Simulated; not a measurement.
**Calculated field gradients at the nuclei for Na₂CS₃**

The cell is a Materials Project structure (computed, not necessarily an observed phase), taken as it stands.

Space group C2/c (No. 15); a = 10.1643, b = 6.3951, c = 8.6287 Å, β = 107.22°.

```csv
site,Wyckoff,site symmetry,x,y,z
Na,8f,1,0.6321,0.2009,0.6089
C,4e,2,0.5000,0.5887,0.7500
S7,4e,2,0.5000,0.8585,0.7500
S9,8f,1,0.8694,0.9522,0.6146
```

One atom of each set is listed; the run and its k-mesh use a cell of 12 atoms with edges of 6.00, 6.00, 8.63 Å.

All values are calculated (DFT, r2SCAN, plane waves and PAW, scalar-relativistic, 500 eV cutoff, Γ-centred 5×5×4 k-points, Fermi–Dirac smearing 0.02 eV), not measured.

V_zz is the principal component of the electric field gradient with the largest magnitude, η = (V_xx − V_yy)/V_zz and C_Q = eQV_zz/h. ν_Q = 3|C_Q|/[2I(2I − 1)].

²³Na: I = 3/2, Q = 104.0 mb; 33S: I = 3/2, Q = -69.40 mb. Q values from Pyykkö, Mol. Phys. 116, 1328 (2018).

(1) What field gradients does the calculation give at each kind of site?

Answers

(1) 

```tsv
site	atoms	first shell	C_Q (MHz)	η	ν_Q (MHz)
Na	4	6 S at 2.88–3.13 Å	1.25	0.82	0.624
S7	2	1 C at 1.73 Å; also 4 Na at 3.01 Å	-31.9	0.82	15.9
S9	4	1 C at 1.72 Å; also 4 Na at 2.88–3.13 Å	-31.5	0.80	15.8
```

C has no stable isotope with a ground-state quadrupole moment in the table, so these sites are left out.

The run took 70 s of wall time (70 s of CPU time) and 1.2 GiB at its peak, on 1 thread of Arm Neoverse V1 (aarch64; 8 cores open to the job, memory cap 2.5 GiB, no GPU), a shared host with a load of 0.6 a core.
